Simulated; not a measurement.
Density of states of ZrPt₃ (Pm-3m, a = 3.997 Å, b = 3.997 Å, c = 3.997 Å, α = 90.00°, β = 90.00°, γ = 90.00°), in states per eV and primitive cell, averaged over bins of 0.3 eV. All numbers below come from DFT PBEsol, scalar-relativistic, plane waves, PAW.

Settings: cutoff 420 eV, Γ-centred mesh 10×10×10 on the computed 4-atom cell, Gaussian smearing of 0.10 eV; no spin polarisation.

The cell is relaxed at this level. The states (both spins) are summed by tetrahedra on a 15×15×15 mesh at the self-consistent density. Energies are bin centres; the table starts no lower than −8 eV and ends at 6 eV, or lower where the solved bands end.

It is a metal at this level.

```
E − E_F (eV) total Pt 5d Zr 4d Pt 6s Zr 5s
       -7.90   0.96   0.18   0.04   0.60   0.10
       -7.60   2.19   0.85   0.26   0.95   0.08
       -7.30   2.02   1.03   0.32   0.60   0.03
       -7.00   3.34   1.98   0.51   0.65   0.15
       -6.70   6.16   4.11   0.79   0.90   0.27
       -6.40   6.02   4.68   0.59   0.50   0.18
       -6.10   6.06   5.14   0.47   0.22   0.15
       -5.80   4.51   3.91   0.35   0.09   0.09
       -5.50   4.54   3.98   0.32   0.09   0.06
       -5.20   5.84   5.12   0.46   0.13   0.02
       -4.90   5.42   4.75   0.38   0.16   0.04
       -4.60   6.25   5.36   0.40   0.31   0.04
       -4.30   5.30   4.46   0.31   0.34   0.04
       -4.00   7.30   6.25   0.60   0.28   0.04
       -3.70   8.76   7.49   0.79   0.28   0.05
       -3.40   5.37   4.59   0.46   0.18   0.03
       -3.10   7.35   6.50   0.49   0.16   0.03
       -2.80   4.37   3.76   0.29   0.13   0.05
       -2.50   3.88   3.12   0.36   0.12   0.13
       -2.20   4.61   3.31   0.60   0.19   0.31
       -1.90   2.89   1.91   0.45   0.12   0.24
       -1.60   2.13   1.60   0.22   0.08   0.11
       -1.30   2.74   2.42   0.14   0.05   0.05
       -1.00   1.93   1.68   0.10   0.05   0.04
       -0.70   0.74   0.60   0.04   0.03   0.02
       -0.40   0.10   0.04   0.02   0.01   0.01
       -0.10   0.24   0.05   0.10   0.02   0.01
        0.20   1.54   0.40   0.79   0.14   0.01
        0.50   6.64   2.08   3.10   0.85   0.01
        0.80   6.09   2.04   3.13   0.65   0.01
        1.10   6.91   2.45   3.66   0.54   0.01
        1.40   2.71   0.60   1.69   0.16   0.05
        1.70   1.91   0.27   1.34   0.15   0.06
        2.00   1.50   0.22   1.00   0.14   0.04
        2.30   1.89   0.29   1.22   0.13   0.07
        2.60   1.44   0.22   0.93   0.09   0.05
        2.90   1.29   0.21   0.80   0.08   0.03
        3.20   1.08   0.18   0.64   0.06   0.02
        3.50   0.84   0.13   0.46   0.05   0.01
        3.80   0.54   0.06   0.21   0.03   0.02
        4.10   0.75   0.08   0.26   0.04   0.05
        4.40   1.61   0.15   0.49   0.15   0.26
        4.70   3.19   0.25   0.88   0.67   0.51
        5.00   2.63   0.13   0.51   1.07   0.19
        5.30   1.70   0.08   0.23   0.66   0.14
        5.60   1.06   0.05   0.12   0.34   0.13
```

The columns after the total are the main Löwdin projections on the occupied valence shells of the potentials; 4 others are left out. The rest of the total lies in those, in shells that are empty in the free atom, which aren't projected, and between the atoms.

Spin-orbit coupling is left out, which matters for the bands of heavy elements.

Time and hardware: 3 timed runs behind this took 1.2 to 46 s of wall time each, on 1 to 4 threads of Arm Neoverse V1 (where recorded). For example: PBEsol single point, 46 s on one thread. Launch command of the longest: `dft run input.yaml --threads 1 --pin off --max-ram 2560MiB --backend cpu --events-out ev --progress --plain --runs-dir out`. Some hosts were shared, and the program was a development build.
